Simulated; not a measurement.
All numbers below come from DFT PBE, scalar-relativistic, plane waves, PAW. All cells share a 420 eV cutoff and Γ-centred k meshes spaced at most about 0.3 Å⁻¹ (about 0.25 or finer for metals, 2π included). No spin polarisation.

These are static total energies at zero pressure.

Two relaxed structures of BiS2:

A.

```
Bi S
1.0
    -3.31794    3.31794    3.05031
     3.31794   -3.31794    3.05031
     3.31794    3.31794   -3.05031
Bi S
2 4
Direct
  0.75000 0.25000 0.50000
  0.00000 0.00000 0.00000
  0.87500 0.62500 0.25000
  0.37500 0.62500 0.75000
  0.37500 0.62500 0.25000
  0.37500 0.12500 0.75000
```

B.

```
Bi S
1.0
     6.29540    0.00000    0.00000
     0.00000    6.29540    0.00000
     0.00000    0.00000    4.28738
Bi S
2 4
Direct
  0.00000 0.00000 0.00000
  0.50000 0.50000 0.50000
  0.30822 0.30822 0.00000
  0.69178 0.69178 0.00000
  0.19178 0.80822 0.50000
  0.80822 0.19178 0.50000
```

Question: Which form is favoured at zero pressure, and by what margin per atom?

Answer: B is lower, by 0.36 eV/atom. A has space group I4_1/amd (No. 141), 22.4 Å³/atom and no gap on its mesh; B has the rutile type, space group P4_2/mnm (No. 136), 28.3 Å³/atom and no gap. Counting S atoms around Bi (those within 1.25 times the shortest such distance or 1.15 times the sum of covalent radii), A has Bi 4 and B has Bi 6. The lower one is the more open, so pressure narrows the difference. Even the lower one lies +0.06 eV/atom against the reference forms of the elements (uncorrected), so neither is stable at this level. In A, Bi is surrounded by 4 S at 2.83 Å; S is surrounded by 4 S at 2.80 Å and 2 Bi at 2.83 Å. In B, Bi has 6 S at 2.74 Å; S has 3 Bi at 2.74 Å. Both come from invented guesses. The lowest form computed isn't among them: it has space group C2/m (No. 12), 25.7 Å³/atom, is reached from a Materials Project cell and lies 0.33 eV/atom below the best shown.

Spin–orbit coupling, which can matter for Bi, is left out. Cells relaxed within their symmetry can be saddle points. Some types were kept out of the candidates beforehand, so the set may lack a known form.
